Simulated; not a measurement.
## Al2ZnS4: which input changes reach the field gradients?

Cell: a structure deposited in the COD whose atoms were relaxed with PBE, the cell held.

Space group Fd-3m:1 (No. 227); a = 10.0050 Å.

```csv
site,Wyckoff,site symmetry,x,y,z
Al,16c,.-3m,0.6250,0.6250,0.1250
Zn,8b,-43m,0.0000,0.0000,0.5000
S,32e,.3m,0.8656,0.8656,0.3656
```

One atom of each set is listed; the run and its k-mesh use a cell of 14 atoms with edges of 7.07, 7.07, 7.07 Å.

Reference run. Computed with an electronic-structure code: DFT, PBE, plane waves and PAW, scalar-relativistic, 420 eV cutoff, Γ-centred 5×5×5 k-points, Fermi–Dirac smearing 0.02 eV.

It gives V_zz (10²¹ V/m²) S 3.10 (η 0.00), Al -0.20 (η 0.00), among others. Each of these runs changes the input as listed (caps on SCF iterations aside):

A. scf.occupations: {method: fermi_dirac, width: 0.02} → {method: fixed}
B. kpoints.mp_grid.grid: [5, 5, 5] → [5, 4, 6]

(1) How does each run end, and how far do the gradients move?

Results:

(1) 

```tsv
run	S V_zz (η)	Al V_zz (η)	largest change of a gradient tensor, all atoms	note
A	3.10 (0.00)	-0.20 (0.00)	0.00	converged
B	3.09 (0.00)	-0.20 (0.00)	0.01	converged; mesh coarser than the reference's; the mesh lowers the symmetry
```

None of them moves a gradient tensor by more than 0.01. Run A holds fixed occupations, which suit only a cell with a gap, which doesn't reach the result here. Run B holds a mesh that breaks the symmetry, which doesn't reach the result here.

Run times: 3 timed runs behind this (inputs of 14 atoms) needed 11 to 59 s of wall time each, on one thread of Arm Neoverse V2. Launch command: `dft run input.yaml --threads 1 --pin off --max-ram 3072MiB --backend cpu --events-out ev --progress --plain --runs-dir out`. The hosts were shared, and the program was a development build.
